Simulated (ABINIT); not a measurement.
BeSe:

```
Se Be
1.0
     0.00000    2.53500    2.53500
     2.53500    0.00000    2.53500
     2.53500    2.53500    0.00000
Se Be
1 1
Cartesian
  3.8025 3.8025 3.8025
  0.0000 0.0000 0.0000
```

Program: ABINIT 10.8.3 (patched build). Alike in all runs: task single point; potentials or basis SG15 NC PBE v1.2; no spin polarisation; cell as given; cutoff (eV) 599; smearing fixed.

Question: Order these runs on this cell by their band gap on the k mesh, lowest first.
A. level PBE; k mesh 6 × 6 × 6
B. level PBE-EpsX; k mesh 8 × 8 × 8; most SCF steps 60; thinning of the exchange mesh (fockdownsampling) 2 × 2 × 2; dielectric constant that sets the share 6.10411
C. level PBE0; k mesh 6 × 6 × 6; most SCF steps 60

Answer: A (2.51 eV), B (3.52 eV), C (4.00 eV).

A k mesh can miss the band edges.

Timing: 3 timed runs behind this (inputs of 2 atoms) took 1.4 s to 3.6 min of wall time each, on 4 to 8 MPI ranks of Arm Neoverse V1. The hosts were shared with other jobs.
